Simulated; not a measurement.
## YSb: convergence with k mesh

The system is YSb.

```xyz
2
Lattice="0.0000 3.0950 3.0950 3.0950 0.0000 3.0950 3.0950 3.0950 0.0000" Properties=species:S:1:pos:R:3 pbc="T T T"
Sb    0.0000    0.0000    0.0000
Y     3.0950    3.0950    3.0950
```

- Program: an electronic-structure code
- Task: convergence study
- Functional: LDA
- Potentials or basis: all-electron LAPW, scalar-relativistic
- Cutoff: 182 eV (chosen from the basis error)
- Basis error allowed: 0.001 eV/atom
- k mesh: 2 × 2 × 2
- Occupations: fermi-dirac, width 0.05 eV
- Spin: no spin polarisation

These are the settings of the first run; the series varies k mesh, with any setting tied to it.

Hardware: 1 thread of Intel(R) Xeon(R) Platinum 8488C (Sapphire Rapids), on a shared host.

**Question.** The values tried are 2 × 2 × 2, 3 × 3 × 3, 4 × 4 × 4, 5 × 5 × 5, 6 × 6 × 6, 8 × 8 × 8, 10 × 10 × 10, 12 × 12 × 12, loosest first. From which on does the pressure stay within 0.1 GPa of the tightest run that finished?

**Answer.** From 5 × 5 × 5 on.

| k mesh | energy less the tightest run, at zero smearing (meV/atom) | pressure (GPa) | SCF cycles | CPU time (s) | peak memory (GiB) |
| --- | --- | --- | --- | --- | --- |
| 2 × 2 × 2 | 463.03 | -4.13 | 7 | 1.9 | 0.28 |
| 3 × 3 × 3 | 97.45 | -3.62 | 7 | 1.7 | 0.28 |
| 4 × 4 × 4 | 16.92 | -3.74 | 7 | 2.5 | 0.27 |
| 5 × 5 × 5 | 8.08 | -3.84 | 7 | 2.9 | 0.29 |
| 6 × 6 × 6 | 3.68 | -3.84 | 7 | 3.8 | 0.31 |
| 8 × 8 × 8 | 0.56 | -3.87 | 7 | 7.1 | 0.34 |
| 10 × 10 × 10 | 0.71 | -3.90 | 7 | 9.4 | 0.38 |
| 12 × 12 × 12 | 0.00 | -3.90 | 9 | 17 | 0.45 |

Against the tightest run, the energy stays within 1 meV/atom from 8 × 8 × 8 on. Meshes of other sizes hit other points, so gaps and Fermi surfaces needn't settle smoothly. The tightest run that finished is the yardstick and may itself not be fully converged.

Spin-orbit coupling is left out, which matters for the levels of Sb.
